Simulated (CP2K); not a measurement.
Runs of CP2K 2026.2 on SiO2. Symmetry: R32, No. 155, trigonal system. The conventional cell has a = 7.951 Å, b = 7.951 Å, c = 7.850 Å, α = 90.00°, β = 90.00°, γ = 120.00°. Around Si (site symmetry 2) lie 4 O at 1.61 to 1.62 Å. O (site symmetry 2) is surrounded by 2 Si at 1.61 Å. O (site symmetry 2) has 2 Si at 1.62 Å as nearest neighbours. The cell comes from a database or a generator and needn't be the stable form of this composition.

| task | level | potentials or basis | smearing | EPS_DEFAULT | NGRIDS | points a segment of the path (NPOINTS) | bands added on the path | CUTOFF of the grids | gap on the mesh (eV) | pressure (GPa) | largest force (eV/Å) |
| --- | --- | --- | --- | --- | --- | --- | --- | --- | --- | --- | --- |
| band structure | r2SCAN | POTENTIAL_UZH Si GTH-SCAN-q4, O GTH-SCAN-q6; TZVP-MOLOPT-SCAN-GTH basis | fermi-dirac 0.05 eV | 1.0E-10 | 5 | 8 | 2 | 850 Ry | 6.33 | -0.6 | 0.17 |
| band structure | LDA | GTH_POTENTIALS Si GTH-PADE-q4, O GTH-PADE-q6; TZVP-MOLOPT-PBE-GTH basis | fermi-dirac 0.05 eV | 1.0E-9 | 5 | 6 | 4 | 600 Ry | (a) | -2.1 | (b) |
| single point | PBE | POTENTIAL_UZH Si GTH-PBE-q4, O GTH-PBE-q6; TZVP-MOLOPT-PBE-GTH basis | fermi-dirac 0.05 eV | 1.0E-10 | 5 | - | - | 600 Ry | 5.69 | 3.6 | 0.35 |
| band structure | TB-mBJ | POTENTIAL_UZH Si GTH-PBE-q4, O GTH-PBE-q6; TZVP-MOLOPT-PBE-GTH basis | fermi-dirac 0.01 eV | 1.0E-9 | 4 | 8 | 4 | 850 Ry | 6.68 | - | - |
| band structure | PBEsol | POTENTIAL_UZH Si GTH-PBE-q4, O GTH-PBE-q6; TZVP-MOLOPT-PBE-GTH basis | fermi-dirac 0.01 eV | 1.0E-9 | 5 | 10 | 2 | 600 Ry | 5.66 | 3.3 | 0.38 |

Alike in all rows: no spin polarisation; cell as given; k mesh 5 × 5 × 5.

Task: Estimate the missing entries.

Result: (a) 5.52; (b) 0.16.

Caveats: the basis of atomic orbitals isn't converged, which shifts pressures, moduli and gaps; the potentials were made for another functional, which shifts forces and pressure (some runs); an odd mesh through Γ misses points on the zone boundary, where band edges often lie (some runs); this is a model potential without an energy functional, so only levels have meaning (some runs).

Wall times with 9 atoms in the input: LDA band structure, 37 s; PBEsol band structure, 43 s; PBE single point, 67 s; r2SCAN band structure, 97 s; TB-mBJ band structure, 2.3 min. They ran on 3 MPI ranks of Intel Xeon Platinum 8488C (Sapphire Rapids). Launch command of the longest: `OMP_NUM_THREADS=1 mpirun -n 3 cp2k.psmp -i sio2_bands.inp -o sio2_bands.out`. The times give a sense of scale, and aren't a controlled comparison. The hosts were shared, so the times are rough.
